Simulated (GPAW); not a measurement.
TiPd:

```xyz
2
Lattice="3.1800 0.0000 0.0000 0.0000 3.1800 0.0000 0.0000 0.0000 3.1800" Properties=species:S:1:pos:R:3 pbc="T T T"
Pd    0.0000    0.0000    0.0000
Ti    1.5900    1.5900    1.5900
```

```yaml
Program: GPAW 26.7.0
Task: relaxation of cell and atoms
Functional: PBEsol
Dispersion: D3
Potentials_or_basis: PAW data sets generated in the run's folder for this functional
Cutoff: 600 eV
Basis: pw
k_mesh: 8 × 8 × 8
Occupations: fermi-dirac, width 0.05 eV
Spin: no spin polarisation
```

At the start: pressure -11.2 GPa; volume 16.08 Å³/atom.

Problem. Where does the relaxation end?

Solution. Over 4 steps the energy falls by 39.6 meV/atom and the volume is 14.93 Å³/atom (-7.1 %); space group Pm-3m (No. 221, to 0.05 Å).

The path:
```
step  energy change (eV)  largest force (eV/Å)  pressure (GPa)  volume (Å³)
   1              0.0000                0.0000          -11.15        32.16
   2             -0.0435                0.0000           -8.01        31.40
   3             -0.0781                0.0000            1.05        29.68
   4             -0.0793                0.0000           -0.07        29.86
```

Final structure:
```
Pd Ti
1.0
     3.10245    0.00000    0.00000
     0.00000    3.10245    0.00000
     0.00000    0.00000    3.10245
Pd Ti
1 1
Direct
  0.00000 0.00000 0.00000
  0.50000 0.50000 0.50000
```

Caveat: the real-space grid changes only in steps as the cell moves; pairwise dispersion overbinds metals, which lowers pressure and volume.

The PBEsol+D3 cell relaxation behind this (2 atoms in its input) took 2.3 min of wall time on one thread of Arm Neoverse N1. The host was shared with other jobs, which can slow a run.
